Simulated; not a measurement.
**V2N: a trial structure relaxed**

Where does V2N go from the start given, structure listed in a database for this formula (P-31m, No. 162)?

Program: an electronic-structure code. Level of theory: DFT PBE, scalar-relativistic, plane waves, PAW. These are calculated values, not measurements.

### Step 1. Starting point

Symmetry: P-31m, No. 162, trigonal system. The conventional cell has a = 4.887 Å, b = 4.887 Å, c = 4.526 Å, α = 90.00°, β = 90.00°, γ = 120.00°. V (site symmetry m) has 3 N at 1.99 Å as nearest neighbours. Around N (site symmetry -3m) lie 6 V at 1.99 Å. Around N (site symmetry 32) lie 6 V at 1.99 Å.

As a file:

```
CELL_PARAMETERS angstrom
4.88722 0.00000 0.00000
-2.44361 4.23246 0.00000
0.00000 0.00000 4.52632
ATOMIC_POSITIONS crystal
V 0.66220 0.00000 0.75541
V 0.66220 0.66220 0.24459
V 0.00000 0.33780 0.24459
V 0.00000 0.66220 0.75541
V 0.33780 0.33780 0.75541
V 0.33780 0.00000 0.24459
N 0.00000 0.00000 0.00000
N 0.33333 0.66667 0.50000
N 0.66667 0.33333 0.50000
```

### Step 2. A first look at the start

Input file input.yaml:

```yaml
crystal:
  lattice:
    - [4.8872190803, 0.0, 0.0]
    - [-2.4436095402, 4.2324558774, 0.0]
    - [0.0, 0.0, 4.52632296]
  atoms:
    - { symbol: V, position: [0.66220112, 0.0, 0.75541129], spin: 2.0 }
    - { symbol: V, position: [0.66220112, 0.66220112, 0.24458871], spin: 2.0 }
    - { symbol: V, position: [0.0, 0.33779888, 0.24458871], spin: 2.0 }
    - { symbol: V, position: [0.0, 0.66220112, 0.75541129], spin: 2.0 }
    - { symbol: V, position: [0.33779888, 0.33779888, 0.75541129], spin: 2.0 }
    - { symbol: V, position: [0.33779888, 0.0, 0.24458871], spin: 2.0 }
    - { symbol: "N", position: [0.0, 0.0, 0.0] }
    - { symbol: "N", position: [0.33333333, 0.66666667, 0.5] }
    - { symbol: "N", position: [0.66666667, 0.33333333, 0.5] }
basis:
  ecutwfc: 420
kpoints:
  mp_grid: { grid: [6, 6, 4] }
hamiltonian:
  xc: pbe
scf:
  occupations: { method: gaussian, width: 0.1 }
  lower_state_search: "off"
output:
  forces: true
  stress: true
  eigenvalues: true
  populations: true
magnetization:
  spin_polarized: true
```

Started as:

```sh
$ dft run input.yaml --threads 1 --pin off --max-ram 2560MiB --backend cpu --events-out ev --progress --plain --runs-dir out
```

The log of the run, shortened:

```text
Warning: RAYON_NUM_THREADS=1 ignored (pool sized by the plan → 1); use --threads N
[...]
Pseudopotentials: kind: paw
Pseudopotential: V, paw, valence charge 13, recommended cutoff 420 eV (normal), V.paw
Pseudopotential: N, paw, valence charge 5, recommended cutoff 420 eV (normal), N.paw
Functional definition: PBE
[...]
Crystal: 9 atoms, lattice volume = 93.627 Å³
Basis set: ecut = 420 eV, 1845 PW (Γ), exchange–correlation on 72×72×64 points (8 copies of the dense FFT grid, shifted against one another)
Bands: 63, of which v1, the nominal top of the filled ones, is band 47 counted from 1 (46 counted from 0)
Symmetry: 12 space group operations
Space group: P-31m (ITA 162), of the structure as read, at distance tolerance 4.5e-5 Å
Magnetic group: BNS 162.73 (UNI 1303), of the structure as read, at distance tolerance 4.5e-5 Å
k-points: 24 of 144
[...]
Starting moments: Σ|m| = 12 μB on 6 of 9 sites
[...]
SCF iter   1: F=—  HF=-18632.472579 eV  |F-HF|=—  |Δ(HF+E_count)|=         —  Δρ=1.30e-1 (↑1.30e-1 ↓9.27e-2)  dr2=3.21e0  dr2_m=1.03e1  M=3.671 μB ∫|m|=4.227 μB  β_m=0.30  ethr=3.10e-3  ⟨swp⟩=4.6  Hψ=9133  notcnv=0
[...]
spin=Collinear: Kerker preconditioning applied to the charge; magnetization (m = ρ↑ − ρ↓) channel mixes plain (no charge-response kernel on spin).
[...]
spin-set hold released at iteration 9 (site moments contracting): the magnetisation degrees of freedom join the quasi-Newton model from the next iteration; the mixer history was flushed
[...]
WARN: the starting moments were not kept: the SCF closed with an absolute magnetisation of 6.9e-6 μB, where they sum to 12 μB in size (6 sites). That is at most 0.1 of that sum. Measured as dr2_m measures the in/out step, that magnetisation stands 4.1e-12 eV from none, at or under the [...]
SCF converged after 18 iterations
Magnetization: 0.0000 μB (46.5000 up, 46.5000 down)
Absolute magnetization: 0.0000 μB (∫|ρ↑−ρ↓|, with the PAW one-centre terms)
Spin contamination: 0.0000 ħ² per cell (⟨S²⟩ above its minimum at these occupations)
[...]
Free energy (F): -18635.274296 eV
[...]
E sigma→0 (E₀):  -18635.261662 eV
Entropy (-TS):   -0.025268 eV (-2.808 meV/atom)
Fermi energy:    17.439400 eV
[...]
--- Forces (eV/Å), atoms counted from 1 ---
  atom   1  V      0.11083742     0.00000000    -0.10177599
  atom   2  V      0.05541871     0.09598802     0.10177599
  atom   3  V      0.05541871    -0.09598802     0.10177599
  atom   4  V     -0.05541871     0.09598802    -0.10177599
  atom   5  V     -0.05541871    -0.09598802    -0.10177599
  atom   6  V     -0.11083742    -0.00000000     0.10177599
  atom   7  N      0.00000000     0.00000000     0.00000000
  atom   8  N     -0.00000000    -0.00000000     0.00000000
[...]
--- Stress (GPa, compression-positive) ---
        2.036213       0.000000       0.000000
        0.000000       2.036213      -0.000000
        0.000000      -0.000000       1.652724
  P = ⅓ Tr σ = 1.9084 GPa (19.084 kbar)
--- Band table (eV; the first three rows and the last of 48) ---
[...]
--- Löwdin populations: 9 sites ---
  site symbol       q [e]    m [muB]
     0      V     12.5036     0.0000
     1      V     12.5036     0.0000
     2      V     12.5036     0.0000
     3      V     12.5036     0.0000
     4      V     12.5036     0.0000
     5      V     12.5036     0.0000
     6      N      5.7248    -0.0000
     7      N      5.7347     0.0000
     8      N      5.7347     0.0000
  spilling = 0.008430 (of n_electrons = 93.000000)
```

Wall time 40 s (1 thread of Arm Neoverse V1, shared host); peak memory 0.49 GiB.

By site:

```tsv
atom	Löwdin electrons
V1	12.50
V2	12.50
V3	12.50
V4	12.50
V5	12.50
V6	12.50
N7	5.72
N8	5.73
N9	5.73
```

The Löwdin counts miss 0.78 of the 93 electrons, which the atomic orbitals do not span, so they are no charges.

From the probe: pressure 1.9 GPa, largest force 0.15 eV/Å, gap on this mesh none (metal). The gap decides the next run's mesh: 12×12×8 points.

(Part 1 of 2 ends here.)
